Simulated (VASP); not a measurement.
# NiO2 (P-3m1) in VASP: further runs

One crystal, NiO2, is run at these levels: PBE+U; tasks: single point.

Everything below comes from runs of VASP 6.6.1. Logs are shortened: lines on timing, memory, paths and dates and some standing lists are left out, and cuts for length are marked.

**1. The structure**

It takes space group P-3m1 (No. 164, trigonal). The conventional cell has a = 2.799 Å, b = 2.799 Å, c = 4.618 Å, α = 90.00°, β = 90.00°, γ = 120.00°. Ni (site symmetry -3m) has 6 O at 1.88 Å as nearest neighbours. O (site symmetry 3m) has 3 Ni at 1.88 Å as nearest neighbours.

The cell comes from a database or a generator and needn't be the stable form of this composition.

**2. Single point, PBE+U, collinear spin, ferromagnetic start**

File INCAR:

```
PREC = Accurate ; ENCUT = 520
EDIFF = 1E-7 ; ISMEAR = -1
SIGMA = 0.05 ; LREAL = F
LASPH = T ; NELM = 100
ALGO = Fast ; ISIF = 2
LWAVE = F ; LCHARG = F
ISPIN = 2 ; MAGMOM = 2.5 2.5 0 0 0 0
LORBIT = 11 ; LMAXMIX = 4
LDAU = T ; LDAUTYPE = 2
LDAUL = 2 -1 ; LDAUU = 6 0
LDAUJ = 0 0 ; LDAUPRINT = 1
GGA = PE
```

File KPOINTS:

```
Automatic mesh
0
Gamma
  7 4 5
```

File POSCAR:

```
NiO2
1.0
    1.3993909325      2.4238161948      0.0000000000
   -4.1981727975      2.4238161948      0.0000000000
    0.0000000000      0.0000000000      4.6182730000
Ni O
2 4
Direct
    0.0000000000      0.0000000000      0.5000000000
    0.5000000000      0.5000000000      0.5000000000
    0.5000000000      0.1666666667      0.2939610000
    0.0000000000      0.6666666667      0.2939610000
    0.5000000000      0.8333333333      0.7060390000
    0.0000000000      0.3333333333      0.7060390000
```

Potentials or basis: VASP PAW PBE potentials, release 64 (Ni, O).

Launch:

```sh
$ cat potpaw_PBE.64/Ni/POTCAR potpaw_PBE.64/O/POTCAR > POTCAR
$ mpirun -np 1 vasp_std > vasp.out
```

OUTCAR:

```text
PREC = Accurate
   ENCUT = 520
   EDIFF = 1E-7
   ISMEAR = -1
   LREAL = F
   LASPH = T
   NELM = 100
   ISIF = 2
   ISPIN = 2
   LORBIT = 11
   GGA = PE

 ion  position               nearest neighbor table
   1  0.000  0.000  0.500-   4 1.88   6 1.88   5 1.88   3 1.88   3 1.88   5 1.88   2 2.80   2 2.80
                             2 2.80   2 2.80
   2  0.500  0.500  0.500-   3 1.88   5 1.88   6 1.88   4 1.88   4 1.88   6 1.88   1 2.80   1 2.80
                             1 2.80   1 2.80
   3  0.500  0.167  0.294-   2 1.88   1 1.88   1 1.88
   4  0.000  0.667  0.294-   1 1.88   2 1.88   2 1.88
   5  0.500  0.833  0.706-   2 1.88   1 1.88   1 1.88
   6  0.000  0.333  0.706-   1 1.88   2 1.88   2 1.88

  LATTYP: Found a simple orthorhombic cell.
 ALAT       =     2.7987818651
 B/A-ratio  =     1.6501010878
 C/A-ratio  =     1.7320508075

  Lattice vectors:

 A1 = (  -1.3993909325,  -2.4238161948,   0.0000000000)
 A2 = (   0.0000000000,   0.0000000000,   4.6182730000)
 A3 = (  -4.1981727975,   2.4238161948,   0.0000000000)

Analysis of symmetry for initial positions (statically):
=====================================================================
 Subroutine PRICEL returns following result:

  LATTYP: Found a hexagonal cell.
 ALAT       =     2.7987818651
 C/A-ratio  =     1.6501010878
[... 12 lines left out ...]
 Subroutine GETGRP returns: Found  4 space group operations
 (whereof  4 operations were pure point group operations)
 out of a pool of  8 trial point group operations.

The static configuration has the point symmetry C_2h.

Analysis of symmetry for dynamics (positions and initial velocities):
=====================================================================
 Subroutine PRICEL returns following result:

  LATTYP: Found a hexagonal cell.
 ALAT       =     2.7987818651
 C/A-ratio  =     1.6501010878
[... 12 lines left out ...]
 Subroutine GETGRP returns: Found  4 space group operations
 (whereof  4 operations were pure point group operations)
 out of a pool of  8 trial point group operations.

The dynamic configuration has the point symmetry C_2h.

Analysis of structural, dynamic, and magnetic symmetry:
=====================================================================
 Subroutine PRICEL returns following result:

  LATTYP: Found a hexagonal cell.
 ALAT       =     2.7987818651
 C/A-ratio  =     1.6501010878
[... 12 lines left out ...]
 Subroutine GETGRP returns: Found  4 space group operations
 (whereof  4 operations were pure point group operations)
 out of a pool of  8 trial point group operations.

The overall configuration has the point symmetry C_2h.

 Subroutine INISYM returns: Found  4 space group operations
 (whereof  4 operations are pure point group operations),
 and found     2 'primitive' translations

----------------------------------------------------------------------------------------

                                     Primitive cell

  volume of cell :      31.3291

  direct lattice vectors                    reciprocal lattice vectors
    -1.399390933 -2.423816195  0.000000000     0.000000000 -0.412572538  0.000000000
     2.798781865  0.000000000  0.000000000     0.357298299 -0.206286269  0.000000000
     0.000000000  0.000000000  4.618273000     0.000000000  0.000000000  0.216531158

  length of vectors
     2.798781865  2.798781865  4.618273000     0.412572538  0.412572538  0.216531158

  position of ions in fractional coordinates (direct lattice)
     0.000000000  0.000000000  0.500000000
     0.333333333  0.666666667  0.293961000
     0.666666667  0.333333333  0.706039000
[... 148 lines left out ...]
  o =  0.6072  v = -0.3085 -0.6816  0.0000 -0.3935 -0.5343  0.0000  0.0000  0.0000  0.0000  0.0000      0.0000  0.0000  0.0000  0.0000  0.0000  0.0000  0.0000  0.0000  0.0000  0.0000
  o =  0.9911  v =  0.0006  0.0003  1.0000 -0.0004 -0.0004  0.0000  0.0000  0.0000  0.0000  0.0000      0.0000  0.0000  0.0000  0.0000  0.0000  0.0000  0.0000  0.0000  0.0000  0.0000
  o =  0.9911  v =  0.0000  0.0000  0.0000  0.0000  0.0000  0.0006  0.0003  1.0000 -0.0004 -0.0004      0.0000  0.0000  0.0000  0.0000  0.0000  0.0000  0.0000  0.0000  0.0000  0.0000
  o =  0.9952  v = -0.6816 -0.3085  0.0009  0.5343  0.3935  0.0000  0.0000  0.0000  0.0000  0.0000      0.0000  0.0000  0.0000  0.0000  0.0000  0.0000  0.0000  0.0000  0.0000  0.0000
  o =  0.9952  v =  0.0000  0.0000  0.0000  0.0000  0.0000 -0.6816 -0.3085  0.0009  0.5343  0.3935      0.0000  0.0000  0.0000  0.0000  0.0000  0.0000  0.0000  0.0000  0.0000  0.0000
  o =  0.9952  v = -0.3935  0.5343 -0.0000  0.3085 -0.6816  0.0000  0.0000  0.0000  0.0000  0.0000      0.0000  0.0000  0.0000  0.0000  0.0000  0.0000  0.0000  0.0000  0.0000  0.0000
  o =  0.9952  v =  0.0000  0.0000  0.0000  0.0000  0.0000 -0.3935  0.5343 -0.0000  0.3085 -0.6816      0.0000  0.0000  0.0000  0.0000  0.0000  0.0000  0.0000  0.0000  0.0000  0.0000

atom =   2  type =  1  l = 2

 onsite density matrix

spin component  1

  0.8475  0.0000  0.0000 -0.1884  0.0000
  0.0000  0.7549 -0.0000  0.0000 -0.1884
  0.0000 -0.0000  0.9911  0.0000 -0.0000
 -0.1884  0.0000  0.0000  0.7548  0.0000
  0.0000 -0.1884 -0.0000  0.0000  0.8475

spin component  2

  0.8474  0.0000  0.0000 -0.1885  0.0000
  0.0000  0.7547 -0.0000  0.0000 -0.1885
  0.0000 -0.0000  0.9911  0.0000 -0.0000
 -0.1885  0.0000  0.0000  0.7547  0.0000
  0.0000 -0.1885 -0.0000  0.0000  0.8474

 occupancies and eigenvectors

  o =  0.6069  v =  0.0000  0.0000  0.0000  0.0000  0.0000  0.5343 -0.3935 -0.0001  0.6816 -0.3085      0.0000  0.0000  0.0000  0.0000  0.0000  0.0000  0.0000  0.0000  0.0000  0.0000
  o =  0.6070  v =  0.0000  0.0000  0.0000  0.0000  0.0000 -0.3085 -0.6816  0.0000 -0.3935 -0.5343      0.0000  0.0000  0.0000  0.0000  0.0000  0.0000  0.0000  0.0000  0.0000  0.0000
  o =  0.6071  v =  0.5343 -0.3935 -0.0001  0.6816 -0.3085  0.0000  0.0000  0.0000  0.0000  0.0000      0.0000  0.0000  0.0000  0.0000  0.0000  0.0000  0.0000  0.0000  0.0000  0.0000
  o =  0.6072  v = -0.3085 -0.6816  0.0000 -0.3935 -0.5343  0.0000  0.0000  0.0000  0.0000  0.0000      0.0000  0.0000  0.0000  0.0000  0.0000  0.0000  0.0000  0.0000  0.0000  0.0000
  o =  0.9911  v =  0.0006  0.0003  1.0000 -0.0004 -0.0004  0.0000  0.0000  0.0000  0.0000  0.0000      0.0000  0.0000  0.0000  0.0000  0.0000  0.0000  0.0000  0.0000  0.0000  0.0000
  o =  0.9911  v =  0.0000  0.0000  0.0000  0.0000  0.0000  0.0006  0.0003  1.0000 -0.0004 -0.0004      0.0000  0.0000  0.0000  0.0000  0.0000  0.0000  0.0000  0.0000  0.0000  0.0000
  o =  0.9952  v = -0.6816 -0.3085  0.0009  0.5343  0.3935  0.0000  0.0000  0.0000  0.0000  0.0000      0.0000  0.0000  0.0000  0.0000  0.0000  0.0000  0.0000  0.0000  0.0000  0.0000
  o =  0.9952  v =  0.0000  0.0000  0.0000  0.0000  0.0000 -0.6816 -0.3085  0.0009  0.5343  0.3935      0.0000  0.0000  0.0000  0.0000  0.0000  0.0000  0.0000  0.0000  0.0000  0.0000
  o =  0.9952  v = -0.3935  0.5343 -0.0000  0.3085 -0.6816  0.0000  0.0000  0.0000  0.0000  0.0000      0.0000  0.0000  0.0000  0.0000  0.0000  0.0000  0.0000  0.0000  0.0000  0.0000
  o =  0.9952  v =  0.0000  0.0000  0.0000  0.0000  0.0000 -0.3935  0.5343 -0.0000  0.3085 -0.6816      0.0000  0.0000  0.0000  0.0000  0.0000  0.0000  0.0000  0.0000  0.0000  0.0000

 number of electron      44.0000002 magnetization       0.0000191

 Free energy of the ion-electron system (eV)
  ---------------------------------------------------
  ext. energy  EPLUGINS =         0.00000000
  ---------------------------------------------------
  free energy    TOTEN  =       -28.49932415 eV

  energy without entropy =      -28.49932370  energy(sigma->0) =      -28.49932392

 E-fermi :   2.7662     XC(G=0): -10.7715

 val. band max:        2.1264992166   @ k =   0.1429   0.2500   0.0000
 cond. band min:       3.4061438769   @ k =  -0.2857  -0.2500   0.4000
 fundamental gap:      1.2796446604
 Fermi energy:         2.7661623520

 spin component 1

 k-point     1 :       0.0000    0.0000    0.0000
  band No.  band energies     occupation
      1     -16.9043      1.00000
      2     -15.0401      1.00000
      3     -14.9868      1.00000
      4     -14.5200      1.00000
      5      -4.6854      1.00000
      6      -4.1549      1.00000
[... 1529 lines left out ...]
     28      15.7792      0.00000
     29      16.2704      0.00000

 [... further k-points ...]

------------------------ aborting loop because EDIFF is reached ----------------------------------------

  FORCE on cell =-STRESS in cart. coord.  units (eV):
  Direction    XX          YY          ZZ          XY          YZ          ZX
  --------------------------------------------------------------------------------------
  -------------------------------------------------------------------------------------
  Total       -2.2345409     -2.2384684     -0.8467902     -0.0034013     -0.0004281      0.0007415
  in kB      -57.1374123    -57.2378372    -21.6525015     -0.0869705     -0.0109463      0.0189606
  external PRESSURE =     -45.3425836 kB  Pullay stress =       0.0000000 kB

 VOLUME and BASIS-vectors are now :
 -----------------------------------------------------------------------------
  energy-cutoff  :      520.00
  volume of cell :       62.66
      direct lattice vectors                 reciprocal lattice vectors
     1.399390933  2.423816195  0.000000000     0.178649150  0.309429404  0.000000000
    -4.198172797  2.423816195  0.000000000    -0.178649150  0.103143135  0.000000000
     0.000000000  0.000000000  4.618273000     0.000000000  0.000000000  0.216531158

 POSITION                                       TOTAL-FORCE (eV/Angst)
 -----------------------------------------------------------------------------------
      0.00000      0.00000      2.30914         0.000000      0.000000      0.000000
     -1.39939      2.42382      2.30914        -0.000000      0.000000      0.000000
     -0.00000      1.61588      1.35759         0.000049     -0.000028      0.387132
     -2.79878      1.61588      1.35759         0.000049     -0.000028      0.387132
     -2.79878      3.23175      3.26068        -0.000049      0.000028     -0.387132
     -1.39939      0.80794      3.26068        -0.000049      0.000028     -0.387132
 -----------------------------------------------------------------------------------
    total drift:                               -0.000000      0.000000     -0.000000

  FREE ENERGIE OF THE ION-ELECTRON SYSTEM (eV)
  ---------------------------------------------------
  free  energy   TOTEN  =       -28.4993241484 eV

  energy  without entropy=      -28.4993237002  energy(sigma->0) =      -28.49932392

 total charge

# of ion       s       p       d       tot
------------------------------------------
    1        0.493   0.787   8.353   9.633
    2        0.493   0.787   8.353   9.633
    3        1.593   3.312   0.000   4.905
    4        1.593   3.312   0.000   4.905
    5        1.593   3.312   0.000   4.905
    6        1.593   3.312   0.000   4.905
--------------------------------------------------
tot          7.360  14.821  16.707  38.888

 magnetization (x)

# of ion       s       p       d       tot
------------------------------------------
    1        0.000   0.000   0.000   0.000
    2        0.000   0.000   0.000   0.000
    3        0.000  -0.000   0.000  -0.000
    4        0.000  -0.000   0.000  -0.000
    5        0.000  -0.000   0.000  -0.000
    6        0.000  -0.000   0.000  -0.000
--------------------------------------------------
tot          0.000  -0.001   0.001   0.000
```

It took 5.7 min on 1 thread of Intel Xeon Platinum 8488C (Sapphire Rapids), shared host; peak memory 0.27 GiB.

Results:

```
Free energy                                           : -28.4993 eV
Pressure                                              : -4.5 GPa
Largest force                                         : 0.387 eV/Å
Band gap on the k mesh                                : 1.28 eV
Net moment                                            : 0.00 μB per cell
Valence electrons inside the program's atomic spheres : Ni 9.63; O 4.91
```

Forces on the atoms (eV/Å):
```
Ni   0.000  0.000  0.000
Ni   0.000  0.000  0.000
O    0.000  0.000  0.387
O    0.000  0.000  0.387
O    0.000  0.000 -0.387
O    0.000  0.000 -0.387
```

Levels at points of the mesh, in eV from the valence-band top:
Spin up:
```
           k point  band 20  band 21  band 22  band 23  band 24  band 25
(0.00, 0.00, 0.00)    -0.52    -0.52    -0.20     1.87     2.49     2.52
(0.00, 0.50, 0.00)    -0.94    -0.19    -0.19     1.58     1.58     2.42
```
Spin down:
```tsv
k point	band 19	band 20	band 21	band 22	band 23	band 24	band 25	band 26
(0.00, 0.00, 0.00)	-1.41	-0.52	-0.52	-0.20	1.87	2.50	2.52	2.52
(0.00, 0.50, 0.00)	-0.94	-0.94	-0.19	-0.19	1.58	1.58	2.42	2.42
```

Eigenvalues of the final occupation matrices:
| site | spin | trace | eigenvalues |
| --- | --- | --- | --- |
| site 1 d | 1 | 4.20 | 0.61 0.61 0.99 1.00 1.00 |
| site 1 d | 2 | 4.20 | 0.61 0.61 0.99 1.00 1.00 |
| site 2 d | 1 | 4.20 | 0.61 0.61 0.99 1.00 1.00 |
| site 2 d | 2 | 4.20 | 0.61 0.61 0.99 1.00 1.00 |

Caveat: the starting moments collapsed, and a magnetic state may lie lower; an odd mesh through Γ misses points on the zone boundary, where band edges often lie. The state reached can hang on the start; a lower one may exist.

**3. Single point, PBE+U, collinear spin, antiferromagnetic start**

INCAR, as its differences from that of step 2:

```diff
@@ -6,3 +6,3 @@
 LWAVE = F ; LCHARG = F
-ISPIN = 2 ; MAGMOM = 2.5 2.5 0 0 0 0
+ISPIN = 2 ; MAGMOM = 2.5 -2.5 0 0 0 0
 LORBIT = 11 ; LMAXMIX = 4
```

KPOINTS is that of step 2.

POSCAR is that of step 2.

Potentials or basis: VASP PAW PBE potentials, release 64 (Ni, O).

Launch:

```sh
$ cat potpaw_PBE.64/Ni/POTCAR potpaw_PBE.64/O/POTCAR > POTCAR
$ mpirun -np 1 vasp_std > vasp.out
```

It took 4.1 min on 1 thread of Intel Xeon Platinum 8488C (Sapphire Rapids), shared host; peak memory 0.26 GiB.

It converged, with:

```yaml
Free_energy: -28.4993 eV
Pressure: -4.5 GPa
Largest_force: 0.387 eV/Å
Band_gap_on_the_k_mesh: 1.28 eV
Net_moment: 0.00 μB per cell
Valence_electrons_inside_the_program's_atomic_spheres: Ni 9.63; O 4.91
```

Forces on the atoms (eV/Å):
```
Ni   0.000  0.000  0.000
Ni   0.000  0.000  0.000
O    0.000  0.000  0.387
O    0.000  0.000  0.387
O    0.000  0.000 -0.387
O    0.000  0.000 -0.387
```

Stress tensor (GPa, compression positive):
```
-5.72 -0.01  0.00
-0.01 -5.73  0.00
 0.00  0.00 -2.17
```

Levels at points of the mesh, in eV from the valence-band top:
Spin up:
| k point | band 19 | band 20 | band 21 | band 22 | band 23 | band 24 | band 25 | band 26 |
| --- | --- | --- | --- | --- | --- | --- | --- | --- |
| (0.00, 0.00, 0.00) | -1.41 | -0.52 | -0.52 | -0.20 | 1.87 | 2.50 | 2.52 | 2.52 |
| (0.00, 0.50, 0.00) | -0.94 | -0.94 | -0.19 | -0.19 | 1.58 | 1.58 | 2.42 | 2.42 |
Spin down:
| k point | band 20 | band 21 | band 22 | band 23 | band 24 | band 25 |
| --- | --- | --- | --- | --- | --- | --- |
| (0.00, 0.00, 0.00) | -0.52 | -0.52 | -0.20 | 1.87 | 2.50 | 2.52 |
| (0.00, 0.50, 0.00) | -0.94 | -0.19 | -0.19 | 1.58 | 1.58 | 2.42 |

Eigenvalues of the final occupation matrices:
```csv
site,spin,trace,eigenvalues
site 1 d,1,4.20,0.61 0.61 0.99 1.00 1.00
site 1 d,2,4.20,0.61 0.61 0.99 1.00 1.00
site 2 d,1,4.20,0.61 0.61 0.99 1.00 1.00
site 2 d,2,4.20,0.61 0.61 0.99 1.00 1.00
```

Caveat: the starting moments collapsed, and a magnetic state may lie lower; an odd mesh through Γ misses points on the zone boundary, where band edges often lie.

**4. Single point, PBE+U, collinear spin, ferromagnetic start**

INCAR, as its differences from that of step 3:

```diff
@@ -6,3 +6,3 @@
 LWAVE = F ; LCHARG = F
-ISPIN = 2 ; MAGMOM = 2.5 -2.5 0 0 0 0
+ISPIN = 2 ; MAGMOM = 1 1 0 0 0 0
 LORBIT = 11 ; LMAXMIX = 4
```

KPOINTS is that of step 3.

POSCAR is that of step 3.

Launch:

```sh
$ cat potpaw_PBE.64/Ni/POTCAR potpaw_PBE.64/O/POTCAR > POTCAR
$ mpirun -np 1 vasp_std > vasp.out
```

It took 4.1 min on 1 thread of Intel Xeon Platinum 8488C (Sapphire Rapids), shared host; peak memory 0.27 GiB.

The run converged. Its results:

| Quantity | Value |
| --- | --- |
| Free energy | -28.4993 eV |
| Pressure | -4.5 GPa |
| Largest force | 0.387 eV/Å |
| Band gap on the k mesh | 1.28 eV |
| Net moment | 0.00 μB per cell |
| Valence electrons inside the program's atomic spheres | Ni 9.63; O 4.91 |

Forces on the atoms (eV/Å):
```
Ni   0.000  0.000  0.000
Ni   0.000  0.000  0.000
O    0.000  0.000  0.387
O    0.000  0.000  0.387
O    0.000  0.000 -0.387
O    0.000  0.000 -0.387
```

Stress tensor (GPa, compression positive):
```
-5.71 -0.01  0.00
-0.01 -5.72  0.00
 0.00  0.00 -2.16
```

Levels at points of the mesh, in eV from the valence-band top:
Spin up:
```csv
k point,band 18,band 19,band 20,band 21,band 22,band 23,band 24,band 25,band 26,band 27
"(0.00, 0.00, 0.00)",-1.63,-1.41,-0.52,-0.52,-0.20,1.87,2.49,2.52,2.52,8.32
"(0.00, 0.50, 0.00)",-1.32,-0.94,-0.94,-0.19,-0.19,1.58,1.58,2.42,2.42,10.56
```
Spin down:
```
           k point  band 19  band 20  band 21  band 22  band 23  band 24  band 25  band 26
(0.00, 0.00, 0.00)    -1.41    -0.52    -0.52    -0.20     1.87     2.50     2.52     2.52
(0.00, 0.50, 0.00)    -0.94    -0.94    -0.19    -0.19     1.58     1.58     2.42     2.42
```

Eigenvalues of the final occupation matrices:
```csv
site,spin,trace,eigenvalues
site 1 d,1,4.20,0.61 0.61 0.99 1.00 1.00
site 1 d,2,4.20,0.61 0.61 0.99 1.00 1.00
site 2 d,1,4.20,0.61 0.61 0.99 1.00 1.00
site 2 d,2,4.20,0.61 0.61 0.99 1.00 1.00
```

Caveat: an odd mesh through Γ misses points on the zone boundary, where band edges often lie.
